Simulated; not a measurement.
AgBr (started from an entry of an open crystallographic database), relaxed with r2SCAN, was run in a plane-wave code under altered settings. All numbers are computed, without spin polarisation but where a row says otherwise.

```
Ag Br
1.0
     0.00000    2.89276    2.89276
     2.89276    0.00000    2.89276
     2.89276    2.89276    0.00000
Ag Br
1 1
Direct
  0.00000 0.00000 0.00000
  0.50000 0.50000 0.50000
```

The base run's other keys:
```yaml
kpoints:
  mp_grid: { grid: [4, 4, 4] }
hamiltonian:
  xc: hse06
scf:
  occupations: { method: fixed }
  n_extra_bands: 4
```

It takes 13 iterations with 941 plane waves at 420 eV and 8 k points, and leaves a mean stress of +1.13 GPa. The gap over this mesh is 2.039 eV. It ran on 4 threads of AMD EPYC 7R13 Processor (Zen 3) (shared host).

Outcomes, with energy and stress as changes against the base:
```
                                     setting    outcome  ΔF (meV/atom)  Δ mean stress (GPa)  gap on the mesh (eV)  iterations  wall time
PBE hybrid, exx coeff 0.05, omega 0.2078 1/Å  converged              –                 +0.2                 0.935          10      5.3 s
   PBE hybrid, exx coeff 0.15, omega 0.5 1/Å  converged              –                 +0.2                 1.167          11      5.4 s
 PBE hybrid, exx coeff 0.4, omega 0.2078 1/Å  converged              –                 -0.1                 2.911          15      6.6 s
    PBE hybrid, exx coeff 0.4, omega 0.1 1/Å  converged              –                 -0.2                 3.438          17      6.2 s
           scf.mixing.preconditioner: kerker  converged            0.0                  0.0                 2.039          14      5.5 s
                             scf.max_iter: 5  converged            0.0                  0.0                 2.039          15      5.8 s
```
A dash marks a value that wasn't obtained or can't be compared. Stress is positive in compression. The base took 6 s.

- PBE hybrid, exx coeff 0.05, omega 0.2078 1/Å. That is 5 % exact exchange, screened with ω = 0.2078 1/Å, against HSE06's 25 % screened at 0.208 1/Å. The mean stress moves by +0.2 GPa and the gap on the mesh by -1.104 eV (to 0.935). Totals of different functionals aren't comparable.
- PBE hybrid, exx coeff 0.15, omega 0.5 1/Å. That is 15 % exact exchange, screened with ω = 0.5 1/Å, against HSE06's 25 % screened at 0.208 1/Å. The mean stress moves by +0.2 GPa and the gap on the mesh by -0.872 eV (to 1.167). Totals of different functionals aren't comparable.
- PBE hybrid, exx coeff 0.4, omega 0.2078 1/Å. That is 40 % exact exchange, screened with ω = 0.2078 1/Å, against HSE06's 25 % screened at 0.208 1/Å. The mean stress moves by -0.1 GPa and the gap on the mesh by +0.872 eV (to 2.911). Totals of different functionals aren't comparable.
- PBE hybrid, exx coeff 0.4, omega 0.1 1/Å. That is 40 % exact exchange, screened with ω = 0.1 1/Å, against HSE06's 25 % screened at 0.208 1/Å. The mean stress moves by -0.2 GPa and the gap on the mesh by +1.399 eV (to 3.438). Totals of different functionals aren't comparable. The program warns that on this mesh the truncation of the exchange isn't bounded, so part of the change can be an error of the mesh.

Within 1 meV an atom, 0.1 GPa and 0.005 eV of the base stay: scf.mixing.preconditioner: kerker; scf.max_iter: 5.

Spin-orbit coupling is left out.

The program warns that its thresholds are loose for a hybrid's stress.

The meshes of the hybrids are coarse, so their gaps aren't converged to the digits shown.
